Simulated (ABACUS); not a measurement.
# CaC2 (I4/mmm) in ABACUS: reference runs

How does CaC2 come out in PBEsol? The cell is run as given and disturbed.

Everything below comes from runs of ABACUS 3.10.1. Logs are shortened: lines on timing, memory, paths and dates and some standing lists are left out, and cuts for length are marked.

### Step 1. The structure

Symmetry: I4/mmm, No. 139, tetragonal system. The conventional cell has a = 3.869 Å, b = 3.869 Å, c = 6.404 Å, α = 90.00°, β = 90.00°, γ = 90.00°. Ca (site symmetry 4/mmm) is surrounded by 10 C at 2.58 to 2.81 Å. Around C (site symmetry 4mm) lie 1 C at 1.25 Å.

The cell comes from a database or a generator and needn't be the stable form of this composition.

### Step 2. Single point, PBEsol

The input, INPUT:

```
INPUT_PARAMETERS
suffix              CaC2
calculation         scf
basis_type          pw
pseudo_dir          ./
symmetry            1
dft_functional      pbesol
ecutwfc             82
pseudo_rcut         7
nspin               1
nbands              13
ks_solver           dav
smearing_method     fd
smearing_sigma      0.00367493
scf_thr             1e-08
scf_nmax            100
mixing_type         broyden
mixing_beta         0.7
cal_force           1
cal_stress          1
out_chg             1
out_pot             2
out_elf             1
```

The input, STRU:

```
ATOMIC_SPECIES
Ca 40.0780 Ca.upf
C 12.0110 C.upf

LATTICE_CONSTANT
1.8897261246

LATTICE_VECTORS
-1.9342985994 1.9342985994 3.2021112425
1.9342985994 -1.9342985994 3.2021112425
1.9342985994 1.9342985994 -3.2021112425

ATOMIC_POSITIONS
Direct

Ca
0.0
1
0.0000000000 0.0000000000 0.0000000000 1 1 1

C
0.0
2
0.4021072800 0.4021072800 0.0000000000 1 1 1
0.5978927200 0.5978927200 0.0000000000 1 1 1
```

The input, KPT:

```
K_POINTS
0
Gamma
10 10 10 0 0 0
```

Potentials or basis: PseudoDojo NC SR 0.4.1 PBEsol standard, plane waves.

Run with:

```sh
$ OMP_NUM_THREADS=1 mpirun -np 4 abacus > log
```

running log:

```text
ABACUS v3.10.1

               Atomic-orbital Based Ab-initio Computation at UStc

 ------------------------------------------------------------------------------------

 READING GENERAL INFORMATION
                           global_out_dir = OUT.CaC2/
                           global_in_card = INPUT
                               pseudo_dir = ./
                              orbital_dir =
                                    DSIZE = 4
                                    GSIZE = 1

 READING UNITCELL INFORMATION
                                    ntype = 2
                  lattice constant (Bohr) = 1.88973
              lattice constant (Angstrom) = 1

 READING ATOM TYPE 1
                               atom label = Ca
                      L=0, number of zeta = 1
                      L=1, number of zeta = 1
                      L=2, number of zeta = 1
             number of atom for this type = 1

 READING ATOM TYPE 2
                               atom label = C
                      L=0, number of zeta = 1
                      L=1, number of zeta = 1
                      L=2, number of zeta = 1
             number of atom for this type = 2

                        TOTAL ATOM NUMBER = 3
DIRECT COORDINATES
    atom                   x                   y                   z     mag                  vx                  vy                  vz
taud_Ca1            0.0000000000        0.0000000000        0.0000000000  0.0000        0.0000000000        0.0000000000        0.0000000000
taud_C1            0.4021072800        0.4021072800        0.0000000000  0.0000        0.0000000000        0.0000000000        0.0000000000
taud_C2            0.5978927200        0.5978927200        0.0000000000  0.0000        0.0000000000        0.0000000000        0.0000000000

                          Volume (Bohr^3) = 323.4
                             Volume (A^3) = 47.9229

 Lattice vectors: (Cartesian coordinate: in unit of a_0)
              -1.9343             +1.9343            +3.20211
              +1.9343             -1.9343            +3.20211
              +1.9343             +1.9343            -3.20211
 Reciprocal vectors: (Cartesian coordinate: in unit of 2 pi/a_0)
                   +0           +0.258492           +0.156147
            +0.258492                  +0           +0.156147
            +0.258492           +0.258492                  +0
 The esolver type has been set to : ksdft_pw

                PAO radial cut off (Bohr) = 7

 Read in pseudopotential file is Ca.upf
                     pseudopotential type = NC
          exchange-correlation functional = PBESOL
                 nonlocal core correction = 1
                        valence electrons = 10
                                     lmax = 2
                           number of zeta = 3
[... 7 lines left out ...]
                PAO radial cut off (Bohr) = 7

[... 197 lines left out ...]
WARNING: norm of atomic wavefunction # 1 of atomic type C is 0.999989, renormalized
WARNING: norm of atomic wavefunction # 2 of atomic type C is 0.999526, renormalized

 -------------------------------------------
 SELF-CONSISTENT
 -------------------------------------------
                                 init_chg = atomic

 PW ALGORITHM --------------- ION=   1  ELEC=   1--------------------------------

 Density error is 0.556364573562
                          Error Threshold = 0.01
----------------------------------------------------------
     Energy           Rydberg                 eV
----------------------------------------------------------
 E_KohnSham     -101.1172034583      -1375.7701328578
 E_Harris       -100.2204480807      -1363.5691500109
 E_Fermi        0.2839359010         3.8631461200
----------------------------------------------------------
[... 63 lines left out ...]
 Density error is 4.75255063329e-09
                          Error Threshold = 6.66580720111e-10
----------------------------------------------------------
     Energy           Rydberg                 eV
----------------------------------------------------------
 E_KohnSham     -101.2882712904      -1378.0976301196
 E_KS(sigma->0) -101.2882712874      -1378.0976300781
 E_Harris       -101.2881182103      -1378.0955473571
 E_band         -11.0899061349       -150.8859137202
 E_one_elec     -30.1119446004       -409.6940244263
 E_Hartree      20.9776827715        285.4160165286
 E_xc           -22.8328904109       -310.6574113975
 E_Ewald        -69.3211190445       -943.1622107414
 E_entropy(-TS) -0.0000000061        -0.0000000830
 E_descf        0.0000000000         0.0000000000
 E_exx          0.0000000000         0.0000000000
 E_Fermi        0.4094545861         5.5709154435
----------------------------------------------------------

 charge density convergence is achieved
 final etot is -1378.0976301 eV
 EFERMI = 5.5709154435 eV
The vacuum level is 4.6769698982 eV

 STATE ENERGY(eV) AND OCCUPATIONS    NSPIN == 1
 1/102 kpoint (Cartesian) = 0.0000 0.0000 0.0000 (1012 pws)
       1       -33.8853     0.00200000
       2       -14.9712     0.00200000
       3       -14.9712     0.00200000
       4       -14.8548     0.00200000
       5       -7.96302     0.00200000
       6        2.21202     0.00200000
       7        2.71091     0.00200000
       8        3.93198     0.00200000
       9        3.93198     0.00200000
      10        8.09735    2.27336e-25
      11        8.09735    2.27336e-25
      12        10.0801    1.36381e-42
      13        14.1816    3.23060e-78
[... 61 lines left out ...]
 6/102 kpoint (Cartesian) = 0.12925 0.25849 0.078073 (1004 pws)
       1       -33.8747     0.00800000
       2       -15.1303     0.00800000
       3       -14.9678     0.00800000
       4       -14.8897     0.00800000
       5       -7.50474     0.00800000
       6       0.648441     0.00800000
       7        2.55492     0.00800000
       8        3.08677     0.00800000
       9        4.09051     0.00800000
      10        9.74936    4.06993e-39
      11        10.8185    2.10309e-48
      12        11.0009    5.48237e-50
      13        11.2190    6.98407e-52

[... levels at 96 further k points ...]

------------------------------------------------------------------------------------------
 TOTAL-FORCE (eV/Angstrom)
------------------------------------------------------------------------------------------
                       Ca1         0.0000000000         0.0000000000         0.0000000000
                        C1         0.0000000000         0.0000000000        -0.7566418115
                        C2         0.0000000000         0.0000000000         0.7566418115
------------------------------------------------------------------------------------------

----------------------------------------------------------------
 TOTAL-STRESS (KBAR)
----------------------------------------------------------------
       -18.2481551176        -0.0000000000         0.0000000000
        -0.0000000000       -18.2481551176        -0.0000000000
        -0.0000000000        -0.0000000000         0.4329081500
----------------------------------------------------------------
 TOTAL-PRESSURE: -12.021134 KBAR

 --------------------------------------------
 !FINAL_ETOT_IS -1378.0976301195846645 eV
 --------------------------------------------
```

It took 29 s on 4 MPI ranks of Intel Xeon Platinum 8375C at 2.90GHz (Ice Lake), shared host; peak memory 0.32 GiB.

Results:

- Free energy: -1378.0976 eV
- Pressure: -1.2 GPa
- Largest force: 0.757 eV/Å
- Band gap on the k mesh: 1.21 eV, indirect (least direct gap 2.26 eV)

Forces on the atoms (eV/Å):
```
Ca   0.000  0.000  0.000
C    0.000  0.000 -0.757
C    0.000  0.000  0.757
```

Levels at points of the mesh, in eV from the valence-band top:
```csv
k point,band 6,band 7,band 8,band 9,band 10,band 11,band 12
"(0.00, 0.00, 0.00)",-2.72,-2.22,-1.00,-1.00,3.17,3.17,5.15
"(0.50, 0.00, 0.50)",-4.28,-2.37,-1.84,-0.84,4.82,5.89,6.07
"(0.50, 0.50, 0.00)",-3.03,-2.76,-1.61,-1.06,1.21,5.78,6.47
"(0.50, 0.50, 0.50)",-4.52,-1.63,-1.63,0.00,5.85,6.69,6.69
```

A k mesh can miss the band edges. As with any semilocal functional, this PBEsol gap is likely too small.

### Step 3. Single point, PBEsol (atoms moved at random, drawn with an rms of 0.05 Å)

Changes to INPUT since step 2:

```diff
@@ -20,4 +20,2 @@
 cal_stress          1
-out_chg             1
-out_pot             2
-out_elf             1
+kpar                4
```

The input, STRU:

```
ATOMIC_SPECIES
Ca 40.0780 Ca.upf
C 12.0110 C.upf

LATTICE_CONSTANT
1.8897261246

LATTICE_VECTORS
-1.9342985994 1.9342985994 3.2021112425
1.9342985994 -1.9342985994 3.2021112425
1.9342985994 1.9342985994 -3.2021112425

ATOMIC_POSITIONS
Direct

Ca
0.0
1
0.0083370000 0.0167710000 0.0104380000 1 1 1

C
0.0
2
0.4070900000 0.4071860000 -0.0024080000 1 1 1
0.6045470000 0.6058120000 0.0013410000 1 1 1
```

KPT is that of step 2.

Potentials or basis: PseudoDojo NC SR 0.4.1 PBEsol standard, plane waves.

Run with:

```sh
$ OMP_NUM_THREADS=1 mpirun -np 4 abacus > log
```

running log:

```text
ABACUS v3.10.1

               Atomic-orbital Based Ab-initio Computation at UStc

 ------------------------------------------------------------------------------------

 READING GENERAL INFORMATION
                           global_out_dir = OUT.CaC2/
                           global_in_card = INPUT
                               pseudo_dir = ./
                              orbital_dir =
                                    DSIZE = 4
                                    GSIZE = 1

 READING UNITCELL INFORMATION
                                    ntype = 2
                  lattice constant (Bohr) = 1.88973
              lattice constant (Angstrom) = 1

 READING ATOM TYPE 1
                               atom label = Ca
                      L=0, number of zeta = 1
[... 439 lines left out ...]
       6       0.634798     0.00200000
       7        2.56378     0.00200000
       8        3.09587     0.00200000
       9        4.10112     0.00200000
      10        9.71427    1.97616e-39
      11        10.7666    1.42911e-48
      12        11.0477    5.17272e-51
      13        11.2186    1.69649e-52

[... levels at 120 further k points ...]

------------------------------------------------------------------------------------------
 TOTAL-FORCE (eV/Angstrom)
------------------------------------------------------------------------------------------
                       Ca1        -0.0933751244        -0.0161688230        -0.0266226380
                        C1         0.0609002654         0.0156199259        -0.5454055643
                        C2         0.0324748590         0.0005488971         0.5720282024
------------------------------------------------------------------------------------------

----------------------------------------------------------------
 TOTAL-STRESS (KBAR)
----------------------------------------------------------------
       -17.8340004285         0.1495394771         0.9325393120
         0.1495394771       -17.6862197238         0.5054628675
         0.9325393120         0.5054628675        -7.1769654784
----------------------------------------------------------------
 TOTAL-PRESSURE: -14.232395 KBAR

 --------------------------------------------
 !FINAL_ETOT_IS -1378.0973341700446326 eV
 --------------------------------------------
```

stdout:

```text
ABACUS v3.10.1

               Atomic-orbital Based Ab-initio Computation at UStc

%%%%%%%%%%%%%%%%%%%%%%%%%%%%%%%%%%%%%%%%%%%%%%%%%%%%%%%%%%%%%%%%%%%%%%%%%%%%%%%%%%%%%%%%%%%%%%%%%%%%%%%%%
[... 35 lines left out ...]
 TOTAL-STRESS (KBAR)
----------------------------------------------------------------
       -17.8340004285         0.1495394771         0.9325393120
         0.1495394771       -17.6862197238         0.5054628675
         0.9325393120         0.5054628675        -7.1769654784
----------------------------------------------------------------
 TOTAL-PRESSURE: -14.232395 KBAR
```

Run time: 2.8 min. Hardware: 4 MPI ranks of Intel Xeon Platinum 8375C at 2.90GHz (Ice Lake), shared host; peak memory 0.84 GiB.

Results:

* Free energy: -1378.0973 eV
* Pressure: -1.4 GPa
* Largest force: 0.573 eV/Å
* Band gap on the k mesh: 1.20 eV, indirect (least direct gap 2.26 eV)

Forces in eV/Å, atoms in the order of the input:
```
Ca  -0.093 -0.016 -0.027
C    0.061  0.016 -0.545
C    0.032  0.001  0.572
```

Stress tensor (GPa, compression positive):
```
-1.78  0.01  0.09
 0.01 -1.77  0.05
 0.09  0.05 -0.72
```

A k mesh can miss the band edges.
